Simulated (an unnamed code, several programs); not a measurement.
RuTe2 (Pnnm) from a database of computed structures, relaxed with r2SCAN in the unnamed code (plane waves, PAW): space group Pnnm (No. 58), orthorhombic; conventional cell a = 5.332 Å, b = 6.441 Å, c = 4.040 Å, 23.12 Å³ an atom. Te has 3 Ru at 2.64–2.65 Å and 1 Te at 2.90 Å; Ru has 6 Te at 2.64–2.65 Å. The cell was then scaled with its shape and fractional coordinates held, which makes it stiffer than a relaxed compression. No spin polarisation and no zero-point or thermal motion.

| V (Å³/atom) | E (meV/atom) |
| --- | --- |
| 21.736 | 34.19 |
| 22.430 | 8.06 |
| 23.124 | 0.00 |
| 24.511 | 26.61 |

**Question.** Pass a cubic E = c₀ + c₁u + c₂u² + c₃u³, with u = V − 22.950 Å³, through these points.

**Answer.** c₀ = 0.48, c₁ = -5.593, c₂ = 16.533, c₃ = -1.4266 (meV and Å³).

**Question.** Where is the minimum, and what bulk modulus follows?

**Answer.** dE/du = 0 at u = +0.173, so V₀ = 23.12 Å³. B = V₀ d²E/dV² = 23.12 × (2c₂ + 6c₃u) = 23.12 × 31.586 = 730 meV/Å³, and 1 meV/Å³ is 0.16022 GPa: 117 GPa. A third-order Birch-Murnaghan fit to all five points gives 23.13 Å³ and 116 GPa.

**Question.** Predict the energy and the pressure at the withheld volume, 23.817 Å³.

**Answer.** With u = +0.867: E ≈ 7.13 meV and P = −dE/dV ≈ -3.18 GPa. The run gives 7.01 meV and, from its stress, -3.16 GPa.

Cost: 5 of the runs behind this (r2SCAN single point; inputs of 6 atoms) took 15 to 16 s of wall time each (median 15 s), on 2 threads of Arm Neoverse V2. Launch command: `dft run input.yaml --threads 2 --pin off --max-ram 3686MiB --backend cpu --events-out ev --progress --plain --runs-dir out`. The hosts were shared, so the times are rough. The unnamed code was a development build.
